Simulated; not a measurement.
Input of a run:

File input.yaml:

```yaml
crystal:
  lattice: { a: 3.2493042071, b: 3.2493042071, c: 3.2493042071, alpha: 60.0, beta: 60.0, gamma: 60.0 }
  atoms:
    - { symbol: Pb, position: [0.0, 0.0, 0.0], spin: 0.5 }
kpoints:
  mp_grid: { grid: [9, 9, 9] }
  band_path:
    path:
      - [0.0, 0.0, 0.0]
      - [0.5, 0.0, 0.5]
      - [0.5, 0.25, 0.75]
      - [0.375, 0.375, 0.75]
      - [0.0, 0.0, 0.0]
      - [0.5, 0.5, 0.5]
      - [0.625, 0.25, 0.625]
      - [0.5, 0.25, 0.75]
    npoints: 8
scf:
  occupations: { method: fermi_dirac, width: 0.01 }
hamiltonian:
  xc: r2scan
  pseudopotentials:
    kind: all_electron
    lapw: { basis_error: 0.001 }
    dirac_shells: { Pb: ["4p", "4d"] }
magnetization:
  spin_polarized: true
output:
  forces: true
  stress: true
  eigenvalues: true
```

Potentials or basis: all-electron LAPW, inner shells corrected to Dirac's equation.

The run is started by

```console
$ dft run input.yaml --threads 1 --pin off --max-ram 2560MiB --backend cpu --events-out ev --progress --plain --runs-dir out
```

(1) What does it give for the pressure?

(2) What does it give for the band gap along the path?

Answers

(1) 20.2 GPa.

(2) none (metal or under the smearing width).

Caveat: spin-orbit coupling is left out, which moves the levels of the heavy elements; the starting moments weren't kept.

Time and hardware: the r2SCAN band structure behind this needed 24 s (wall time) on one thread of Arm Neoverse V1, with a peak memory of 0.38 GiB. The host was shared, so the time is rough. The program was a development build.
